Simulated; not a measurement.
Crystal: BaC2.

```
Ba C
1.0
    -2.20352    2.20352    3.63449
     2.20352   -2.20352    3.63449
     2.20352    2.20352   -3.63449
Ba C
1 2
Direct
  0.00000 0.00000 0.00000
  0.41299 0.41299 0.00000
  0.58701 0.58701 0.00000
```

The cell comes from a database or a generator and needn't be the stable form of this composition.

Base run:

* Program: an electronic-structure code
* Functional: LDA
* Potentials or basis: built-in PAW
* Cutoff: 420 eV
* Density cutoff: 1680 eV
* k mesh: 8 × 8 × 8
* Occupations: fixed
* Spin: no spin polarisation

Its results: band gap on the k mesh 1.50 eV, indirect (least direct gap 2.20 eV); pressure -4.2 GPa; largest force 0.595 eV/Å.

Question: After a change of settings the same cell gave: band gap on the k mesh 1.55 eV, indirect (least direct gap 2.24 eV); pressure -2.3 GPa; largest force 0.063 eV/Å. Which change was it?
A. functional from LDA to r2SCAN; cutoff from 420 eV to 500 eV; density cutoff from 1680 eV to 2000 eV; level from lda to r2scan
B. functional from LDA to PBEsol; level from lda to pbesol
C. k mesh from 8 × 8 × 8 to 9 × 9 × 9; occupations from fixed to fermi-dirac, width 0.05 eV; potential files from those of the base run to others of the same set

Answer: B.

Caveats: spin-orbit coupling is left out, which moves the levels of the heavy elements; the PAW data sets come from PBE, with cores solved anew for the run's functional, which leaves a small shift of forces and pressure.

Not every run made on this cell is shown here.

Wall times with 3 atoms in the input: PBEsol band structure, 1.7 s on 2 threads; r2SCAN band structure, 3.6 s on 2 threads; LDA band structure (2 runs), 1.6 to 13 s each on 1 to 2 threads. They ran on AMD EPYC 7R13 (Zen 3) or Intel Xeon at 2.3 GHz. The times give a sense of scale, and aren't a controlled comparison. The hosts were shared, and the program was a development build.
